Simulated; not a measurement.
Simulated. Plane-wave DFT: natural occupations of the f shells on orthogonalised atomic orbitals at the end of the run, rising, by spin; atoms or cell relaxed as the task says.

```
cell
1.0
     0.0000    0.0000   -7.2615
     4.5033   -7.8000    0.0000
    -9.0067    0.0000    0.0000
As Cd Eu
8 8 4
Direct
  0.2410 0.3333 0.1667
  0.2410 0.8333 0.1667
  0.2410 0.3333 0.6667
  0.2410 0.8333 0.6667
  0.7590 0.1667 0.3333
  0.7590 0.6667 0.3333
  0.7590 0.1667 0.8333
  0.7590 0.6667 0.8333
  0.6359 0.3333 0.1667
  0.6359 0.8333 0.1667
  0.6359 0.3333 0.6667
  0.6359 0.8333 0.6667
  0.3641 0.1667 0.3333
  0.3641 0.6667 0.3333
  0.3641 0.1667 0.8333
  0.3641 0.6667 0.8333
  0.0000 0.0000 0.5000
  0.0000 0.5000 0.5000
  0.0000 0.0000 0.0000
  0.0000 0.5000 0.0000
```

Starting moments (μB): Eu number 1 7.49, Eu number 2 7.49, Eu number 3 7.49, Eu number 4 7.49; others 0.

cell charge: 0 e
spin: collinear
scf start: atoms
lower state search: off
functional: PBE
wave cutoff: 420 eV
k mesh: 3, 3, 3
k shift: 0, 0, 0 mesh steps
gaussian smearing: 0.05 eV
task: single point

Task: How are the f shells occupied at the end?

Result: 

```
shell atom  shell element  shell spin  shell occupation 1 (e)  shell occupation 2 (e)  shell occupation 3 (e)  shell occupation 4 (e)  shell occupation 5 (e)  shell occupation 6 (e)  shell occupation 7 (e)
        17             Eu          up                    0.97                    0.97                    0.97                    0.99                    0.99                    0.99                    0.99
        17             Eu        down                       0                       0                       0                       0                    0.01                    0.01                    0.01
        18             Eu          up                    0.97                    0.97                    0.97                    0.99                    0.99                    0.99                    0.99
        18             Eu        down                       0                       0                       0                       0                    0.01                    0.01                    0.01
        19             Eu          up                    0.97                    0.97                    0.97                    0.99                    0.99                    0.99                    0.99
        19             Eu        down                       0                       0                       0                       0                    0.01                    0.01                    0.01
        20             Eu          up                    0.97                    0.97                    0.97                    0.99                    0.99                    0.99                    0.99
        20             Eu        down                       0                       0                       0                       0                    0.01                    0.01                    0.01
```

Caveats: 4f shell without a U, which puts 4f levels too near the Fermi level; occupations loosely converged; open f or d shells may hold a state above the lowest.

Wall times: PBE single point (20 atoms), 33 s; PBE cell relaxation (5 atoms), 35 s. They ran on 8 threads of Intel Xeon Platinum 8259CL (Skylake/Cascade Lake). Launch command: `dft run input.yaml --threads 8 --pin off --max-ram 14336MiB --backend cpu --events-out ev --progress --plain --runs-dir out`. Each time covers all that its run computed. The hosts were shared with other jobs. The program was a development build.
